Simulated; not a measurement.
## LaRu2 under changes of volume

One of the cells (19.096 Å³/atom); the others are scaled copies at fixed shape and fractional positions:

```
La Ru
1.0
     0.00000    3.85500    3.85500
     3.85500    0.00000    3.85500
     3.85500    3.85500    0.00000
La Ru
2 4
Direct
  0.75000 0.75000 0.75000
  0.50000 0.50000 0.50000
  0.12500 0.62500 0.12500
  0.12500 0.12500 0.62500
  0.62500 0.12500 0.12500
  0.12500 0.12500 0.12500
```

```yaml
Program: an electronic-structure code
Functional: PBE
Potentials_or_basis: built-in PAW
Cutoff: "420 eV (not typed: the program's choice for these potentials)"
k_mesh: 6 × 6 × 6
Occupations: fermi-dirac, width 0.05 eV
Spin: no spin polarisation
```

| volume (Å³/atom) | energy over the lowest point (meV/atom) | pressure (GPa) |
| --- | --- | --- |
| 17.951 | 35.65 | 10.4 |
| 18.333 | 15.50 | 6.6 |
| 18.714 | 3.90 | 3.2 |
| 19.096 | 0.00 | 0.2 |
| 19.478 | ? | ? |
| 19.860 | 12.20 | -5.0 |
| 20.242 | 26.97 | -7.2 |

Q: What does the run at 19.478 Å³/atom give?

A: Energy over the lowest point 3.01 meV/atom; pressure -2.6 GPa.

Worked out: A Birch-Murnaghan fit of order 3 (a polynomial in V^(-2/3)) to the other rows has its minimum at 19.11 Å³/atom with B0 = V·E''(V) = 144 GPa and B' = 4.4. It gives 2.99 meV/atom at 19.478 Å³/atom, against the run's 3.01, and -dE/dV = -2.6 GPa, against -2.6.

Energies are extrapolated to zero smearing.

Timing: 7 timed runs behind this (PBE single point; inputs of 6 atoms) needed 0.95 to 1.3 s of wall time each (median 1.2 s), on 2 threads of AMD EPYC 9B45 (Zen 5). Launch command: `dft run input.yaml --threads 2 --pin off --max-ram 5120MiB --backend cpu --events-out ev --progress --plain --runs-dir out`. The hosts were shared, so the times are rough. The program was a development build.
